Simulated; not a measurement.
# LaRh3B2 (LaB2Rh3-type): equation of state

An exercise on one series of results from a longer session: the logs are not shown, and one member is left open.

Method: DFT PBE, scalar-relativistic, plane waves, PAW.

5 further runs of the same task are left out: 2 for a known fault of the program, 2 that didn't finish, 1 set aside as unsound or not needed. Runs told in other sessions of the task aren't counted.

## The system as given

The structure is hexagonal, space group P6/mmm (No. 191). The conventional cell has a = 5.491 Å, b = 5.491 Å, c = 3.174 Å, α = 90.00°, β = 90.00°, γ = 120.00°. Around La (site symmetry 6/mmm) lie 6 B at 3.17 Å and 12 Rh at 3.17 Å and 2 La at 3.17 Å. Around B (site symmetry -6m2) lie 6 Rh at 2.24 Å and 3 La at 3.17 Å. Rh (site symmetry mmm) is surrounded by 4 B at 2.24 Å.

Coordinates:

```cif
data_structure
_symmetry_space_group_name_H-M 'P6/mmm'
_symmetry_Int_Tables_number 191
_cell_length_a 5.4907
_cell_length_b 5.4907
_cell_length_c 3.1737
_cell_angle_alpha 90.000
_cell_angle_beta 90.000
_cell_angle_gamma 120.000
_cell_volume 82.86
loop_
_atom_site_label
_atom_site_type_symbol
_atom_site_symmetry_multiplicity
_atom_site_Wyckoff_symbol
_atom_site_fract_x
_atom_site_fract_y
_atom_site_fract_z
_atom_site_occupancy
La1 La 1 a 0.00000 0.00000 0.00000 1
B1 B 2 c 0.33333 0.66667 0.00000 1
Rh1 Rh 3 g 0.50000 0.00000 0.50000 1
```

An earlier run at PBE left this cell at 13.810 Å³/atom and 0.01 GPa (6×6×10 mesh).

Volume factors to run: 0.980, 1.020, 0.960, 1.040, 1.070, 1.100, 0.945.

Set-up of the first run:

File input.yaml:

```yaml
crystal:
  lattice:
    - [5.4538427685, 0.0, 0.0]
    - [-2.7269213843, 4.7231663857, 0.0]
    - [0.0, 0.0, 3.1524375749]
  atoms:
    - { symbol: La, position: [0.0, 0.0, 0.0] }
    - { symbol: B, position: [0.3333333333, 0.6666666667, 0.0] }
    - { symbol: B, position: [0.6666666667, 0.3333333333, 0.0] }
    - { symbol: Rh, position: [0.5, 0.0, 0.5] }
    - { symbol: Rh, position: [0.5, 0.5, 0.5] }
    - { symbol: Rh, position: [0.0, 0.5, 0.5] }
basis:
  ecutwfc: 420
  ecutrho_ratio: 4
kpoints:
  mp_grid: { grid: [6, 6, 10] }
hamiltonian:
  xc: pbe
scf:
  occupations: { method: gaussian, width: 0.05 }
output:
  forces: true
  stress: true
  eigenvalues: true
relax:
  f_tol: 0.01
  max_steps: 40
  cell: { stress_tol: 0.1, fix: [volume] }
```

Command:

```
dft run input.yaml --threads 4 --pin off --max-ram 7168MiB --backend cpu --events-out ev --progress --plain --runs-dir out
```

Steps of the session up to this table: Volume × 0.980; At 1.020 of the relaxed volume; Scaling the volume by 0.960; Volume × 1.040; At 1.070 of the relaxed volume; At 1.100 of the relaxed volume; Volume × 0.945.

One table of the session follows, with a row left open; its other results are not shown here.

It belongs to the step «Energy and pressure against volume». 

```
volume (Å³/atom)  energy (meV/atom)  pressure (GPa)
          13.051              28.55           12.67
          13.258              14.69            8.83
          13.534               3.55            4.18
          13.810               0.00            0.01
          14.087                  ?               ?
          14.363              12.64           -7.09
          14.777              36.79          -11.47
          15.191              71.39          -15.17
```

Estimate the missing values for volume (Å³/atom) = 14.087.

Worked estimate for «energy (meV/atom)». A straight line through the neighbours (13.810, 0.00) and (14.363, 12.64) gives 0.00 + (12.64 − 0.00) × (14.087 − 13.810) / (14.363 − 13.810) = 6.33; a parabola fitted to 4 rows on both sides gives 3.39.

The run gave: energy (meV/atom): 3.26; pressure (GPa): -3.73. In «energy (meV/atom)» the line misses by +3.07 and the parabola by +0.13.

Wall-clock times with 6 atoms in the input, where recorded: PBE fixed-volume relaxation (7 runs), 6.6 to 8 s each; PBE single point, 20 s. They ran on 4 threads of Arm Neoverse V2. This isn't a like-for-like benchmark. The hosts were shared with other jobs. The program was a development build.
